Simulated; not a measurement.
# MnNi: changes ranked by their effect on the pressure

```yaml
crystal:
  lattice:
    - [2.98000, 0.00000, 0.00000]
    - [0.00000, 2.98000, 0.00000]
    - [0.00000, 0.00000, 2.98000]
  atoms:
    - { symbol: Mn, position: [0.00000, 0.00000, 0.00000] }
    - { symbol: Ni, position: [0.50000, 0.50000, 0.50000] }
```

Atoms are numbered in the order listed.

The cell comes from COD entry 1523523, which wasn't checked; take it as a given geometry.

The magnetic state is the one reached from the start moments; no search over orders was made, so it needn't be the ground state.

Theory: DFT, PBE, all-electron LAPW, scalar-relativistic.

Settings: a Γ-centred 12×12×12 k mesh, Fermi–Dirac smearing of 0.05 eV, basis error target 1 meV/atom, spin-polarised from start moments Mn1 4, Ni2 1.5 μB.

In this reference run the pressure is -7.9 GPa (positive in compression). Each change below is made alone, on the same k mesh, with fractional coordinates held unless an atom is moved; x, y and z are the Cartesian axes.

**Question.** Order the changes by the shift of the pressure, most negative first.
A. volume scaled by 1.025
B. functional lda
C. equal xy, yz and zx engineering shear strains of +3 %
D. xy engineering shear strain of +1 %
E. no spin polarisation
F. no relativity

**Answer.** E (-20.2 GPa), B (-13.4 GPa), A (-2.6 GPa), D (0.0 GPa), C (+0.4 GPa), F (+2.8 GPa).

Run times: 7 timed runs behind this (inputs of 2 atoms) took 11 s to 2.5 min of wall time each (median 51 s), on one thread (processor not recorded). The program was a development build.
